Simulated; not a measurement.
# Te2Mo: Br on a Te site

The calculation used DFT LDA, scalar-relativistic, plane waves, PAW. Run with 420 eV cutoff, 2×2×2 k-mesh, Gaussian smearing of 0.01 eV, collinear spin in charge 0 alone.

Host crystal, relaxed:

```xyz
6
Lattice="3.4729 0.0000 0.0000 -1.7364 3.0076 0.0000 0.0000 0.0000 13.7687" Properties=species:S:1:pos:R:3 pbc="T T T"
Te    0.0000    2.0051    8.5302
Te    1.7364    1.0025    1.6459
Te    1.7364    1.0025    5.2384
Te    0.0000    2.0051   12.1228
Mo    0.0000    2.0051    3.4422
Mo    1.7364    1.0025   10.3265
```

Supercell of 42 atoms, rows in host cell vectors: -1 -3 0; 3 2 0; 0 0 1. Atoms relax at the host's cell from a start displaced at random by 0.06 Å near the defect, so other minima may exist. The cell is small, so energies carry finite-size errors of tenths of an eV. The host's Kohn–Sham gap is 0.64 eV. Charged cells are corrected for image charges with the computed static dielectric tensor (mean 18.7) and aligned with the host's potential at far atoms (alignment terms reach 0.07 eV; the program doubts the alignment in some charges, where it is up to 0.07 eV). No band-filling term is added, and the Fermi level counts from the host's valence band top.

Spin-orbit coupling is left out, which matters for the bands and energies of heavy elements. Starting moments were lost in some runs.

Defect: Br on a Te site at (0.333, 0.667, 0.620) of the host cell.

Q: Does the neutral defect carry a moment, and how do its surroundings relax?

A: It adds no moment. The nearest neighbours before are 3 Mo at 2.69 Å; after relaxation the atoms near the site are 3 Mo at 2.56 Å; the largest move is 0.15 Å.

Q: Charges +1, 0 were computed. Which is stable where in the gap?

A: Among the charges computed the stable one is +1 at the valence band top, changing to 0 at 0.54 eV. In charge 0 the cell has partly filled bands: a level of the defect may be part filled, the carrier may sit in the host's bands, or levels may cross between the k points, so transitions that involve it are doubtful. Levels between neighbouring charges: (+1/0) 0.54 eV.

Cost: 3 runs of about 2.6 core-hours in all, on Arm Neoverse V1 (shared hosts).